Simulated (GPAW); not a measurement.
Runs of GPAW 26.7.0 on PtS2. Symmetry: P-3m1, No. 164, trigonal system. The conventional cell has a = 3.543 Å, b = 3.543 Å, c = 5.039 Å, α = 90.00°, β = 90.00°, γ = 120.00°. Pt (site symmetry -3m) is surrounded by 6 S at 2.34 Å. Around S (site symmetry 3m) lie 3 Pt at 2.34 Å. 

```csv
task,level,potentials or basis,spin,cell,k mesh,smearing,band path,band points,spin axis theta (degrees),spin axis phi (degrees),soc after scf,gap on the mesh (eV),pressure (GPa),relaxed volume (Å³/atom),largest force (eV/Å)
band structure,PBE,"GPAW PAW data sets (gpaw-data 1.2.1), pw","SOC, no magnetisation",as given,7 × 7 × 4,fermi-dirac 0.05 eV,"GMKGALHA,LM,KH",80,90,45,second variation,0.86,11.8,-,1.29
single point,PBE,"GPAW PAW data sets (gpaw-data 1.2.1), pw",off,as given,9 × 9 × 5,gaussian 0.029 eV,-,-,-,-,-,0.99,11.7,-,1.29
band structure,PBEsol,"PAW data sets generated in the run's folder for this functional, pw",off,as given,7 × 7 × 4,fermi-dirac 0.05 eV,"GMKGALHA,LM,KH",60,-,-,-,(a),(b),-,0.97
band structure,r2SCAN,"GPAW PAW data sets (gpaw-data 1.2.1), pw",off,as given,7 × 7 × 4,fermi-dirac 0.05 eV,"GMKGALHA,LM,KH",60,-,-,-,0.98,9.2,-,1.22
relaxation of cell and atoms,PBE,"GPAW PAW data sets (gpaw-data 1.2.1), pw",off,relaxed,9 × 9 × 5,fermi-dirac 0.05 eV,-,-,-,-,-,1.20,0.0,21.03,0.04
relaxation of cell and atoms,BLYP+D3(BJ),"PAW data sets generated in the run's folder for this functional, pw",off,relaxed,9 × 9 × 5,fermi-dirac 0.05 eV,-,-,-,-,-,none,0.0,17.31,-
band structure,LDA,"the program's PAW data sets (release 1.2.1) made for this functional, pw",off,as given,9 × 9 × 5,fermi-dirac 0.05 eV,"GMKGALHA,LM,KH",100,-,-,-,0.89,3.0,-,0.76
```

Alike in all rows: cutoff (eV) 600.

Problem. Fill in the values left out.

Solution. (a) 0.74; (b) 6.4.

Caveats: spin-orbit coupling is left out, which moves the levels of the heavy elements (some runs); an odd mesh through Γ misses points on the zone boundary, where band edges often lie (some runs); the real-space grid changes only in steps as the cell moves (some runs); spin-orbit coupling was added after a scalar SCF, so levels and gaps hold it while energy, forces, pressure and moments don't (some runs); this program's spin-orbit splittings come out too wide for heavy elements (some runs); forces of over 1 eV/Å show positions far from the minimum, so gaps and moduli don't describe the material at rest (some runs); the PAW data sets were made with another functional, which shifts forces and pressure a little (some runs).

A k mesh can miss the band edges, and rows without SOC leave out spin-orbit coupling on Pt.

A gap of «none» marks a metal or a gap under the smearing width.

Wall times with 3 atoms in the input: PBE single point, 52 s; PBEsol band structure, 67 s; PBE band structure, 74 s; LDA band structure, 1.7 min; r2SCAN band structure, 3 min; BLYP+D3(BJ) cell relaxation, 11 min; PBE cell relaxation, 24 min. They ran on one thread of Arm Neoverse V1 or Arm Neoverse V2. The times give a sense of scale, and aren't a controlled comparison. The hosts were shared with other jobs, which can slow a run.
